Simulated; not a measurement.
The calculation used DFT PBE, scalar-relativistic, plane waves, PAW, and for the lanthanide a 4f-in-core norm-conserving potential. All cells share a 690 eV cutoff and Γ-centred k meshes spaced about 0.3 Å⁻¹ or finer (0.25 for metals, 2π included). No spin polarisation. Cell and atoms relax within the symmetry of the start, first on a coarse mesh.

One candidate of a structure search for SmSb was built on the sites of a database cell of HfP (P6_3/mmc), with a guessed size:

```
CELL_PARAMETERS angstrom
4.14444 0.00000 0.00000
-2.07222 3.58919 0.00000
0.00000 0.00000 13.98161
ATOMIC_POSITIONS crystal
Sm 0.33333 0.66667 0.38374
Sm 0.66667 0.33333 0.88374
Sm 0.66667 0.33333 0.61626
Sm 0.33333 0.66667 0.11626
Sb 0.66667 0.33333 0.25000
Sb 0.33333 0.66667 0.75000
Sb 0.00000 0.00000 0.50000
Sb 0.00000 0.00000 0.00000
```

Problem. Where does the relaxation end?

Solution. It goes from P6_3/mmc at 26.0 Å³/atom to P6_3/mmc at 32.0 Å³/atom. Conventional cell: a = 4.442 Å, c = 14.969 Å. Around Sm lie 6 Sb at 3.15–3.20 Å; around Sb on a site of symmetry -6m2 lie 6 Sm at 3.20 Å; Sb on a site of symmetry -3m has 6 Sm at 3.15 Å.

```
Sm Sb
1.0
     4.44217    0.00000    0.00000
    -2.22109    3.84703    0.00000
     0.00000    0.00000   14.96904
Sm Sb
4 4
Direct
  0.33333 0.66667 0.37828
  0.66667 0.33333 0.87828
  0.66667 0.33333 0.62172
  0.33333 0.66667 0.12172
  0.66667 0.33333 0.25000
  0.33333 0.66667 0.75000
  0.00000 0.00000 0.50000
  0.00000 0.00000 0.00000
```

Problem. How far does this end lie above the lowest SmSb cell of the search, and what is that cell?

Solution. It lies 56 meV/atom above the lowest cell, into which a cell as deposited in COD also relaxes. That cell is of the rock salt type. Space group Fm-3m (No. 225), cubic, a = 6.305 Å. Around Sm lie 6 Sb at 3.15 Å; around Sb lie 6 Sm at 3.15 Å. Counting Sb atoms around Sm (those within 1.25 times the shortest such distance or 1.15 times the sum of covalent radii, 1.27 where that leaves under three), the guess's end and the lowest cell both have Sm 6. The lowest cell has 31.3 Å³/atom and no gap on its mesh; the guess's end has none either.

Spin–orbit coupling, which can matter for Sb, is left out. The guess's end is held by its symmetry and can be a saddle point. Forms with larger cells weren't tried and may lie lower. Some candidate types were left out of the draw beforehand, so a known form may be missing.

The lanthanide is trivalent by construction, without f bands, f moments or other valences.

Run times: 5 of the runs behind this (PBE cell relaxation; inputs of 2 to 8 atoms) needed 18 s to 2.8 min of wall time each (median 20 s), on one thread of Intel Xeon 6975P-C (Granite Rapids). Launch command: `dft run input.yaml --threads 1 --pin off --max-ram 2816MiB --backend cpu --events-out ev --progress --plain --runs-dir out`. The hosts were shared with other jobs. The program was a development build.
